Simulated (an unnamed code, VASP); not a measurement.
## One calculation of SiC, 7 ways

The starting cell:

```xyz
2
Lattice="0.0000 2.1790 2.1790 2.1790 0.0000 2.1790 2.1790 2.1790 0.0000" Properties=species:S:1:pos:R:3 pbc="T T T"
Si    0.0000    0.0000    0.0000
C     3.2685    3.2685    3.2685
```

Alike in all runs: task relaxation of cell and atoms; functional PBE; k mesh 10 × 10 × 10; occupations fermi-dirac, width 0.05 eV; no spin polarisation; no spin-orbit coupling.

```json
{"program and potentials": "VASP, PBE PAW files C_s, Si, 480 eV", "plane-wave cutoff (eV)": "480", "notes": "-", "equilibrium volume (Å³/atom)": "10.49"}
{"program and potentials": "VASP, PBE PAW files C_GW, Si_GW, 680 eV", "plane-wave cutoff (eV)": "680", "notes": "-", "equilibrium volume (Å³/atom)": "10.50"}
{"program and potentials": "VASP, PBE PAW files C_h, Si, 980 eV", "plane-wave cutoff (eV)": "980", "notes": "-", "equilibrium volume (Å³/atom)": "10.49"}
{"program and potentials": "VASP, PBE PAW files C, Si, release 54, 580 eV", "plane-wave cutoff (eV)": "580", "notes": "-", "equilibrium volume (Å³/atom)": "10.49"}
{"program and potentials": "VASP, PBE PAW files C_GW, Si_GW, 630 eV", "plane-wave cutoff (eV)": "630", "notes": "-", "equilibrium volume (Å³/atom)": "10.51"}
{"program and potentials": "VASP, PBE PAW files C, Si, release 54, 600 eV", "plane-wave cutoff (eV)": "600", "notes": "-", "equilibrium volume (Å³/atom)": "10.49"}
{"program and potentials": "unnamed code, all-electron LAPW, scalar-relativistic", "plane-wave cutoff (eV)": "-", "notes": "-", "equilibrium volume (Å³/atom)": "10.50"}
```

The equilibrium volume spans 10.49 (VASP, PBE PAW files C, Si, release 54, 600 eV) to 10.51 Å³/atom (VASP, PBE PAW files C_GW, Si_GW, 630 eV), with all-electron results at 10.50. Relaxations stop with a little pressure left, so the last digit of a volume isn't settled.

The functional is the same throughout but for its coding, so the spread measures potentials, basis and numerics; runs on potential files found faulty are left out.

The equilibrium volume of zinc-blende SiC is practically independent of the potential. The soft and hard carbon files both give 10.49 Å³/atom, and the all-electron value of 10.50 lies within the narrow spread, so no ranking of the potentials follows.

This insensitivity fits the bonding. The crystal is held together by strong, polar sp³ bonds between Si 3s and 3p and C 2s and 2p states, while the silicon 2p shell lies deep and hardly responds to the surroundings. The Si–C bond is also much longer than the bonds carbon forms with itself or with oxygen, which probably explains why even a soft carbon potential suffices here.

Agreement among the codes doesn't remove the error they share through the functional: all the volumes are slightly larger than experiment, as is usual for PBE, which tends to underbind solids of this kind. Nor does a matching volume test the high-lying conduction states, for which the GW potentials are chiefly designed.

Wall times: PBE cell relaxation in the unnamed code, 27 s on one thread. They ran on various AMD EPYC and Intel Xeon processors. Each time covers all that its run computed. The hosts were shared, and the unnamed code was a development build.
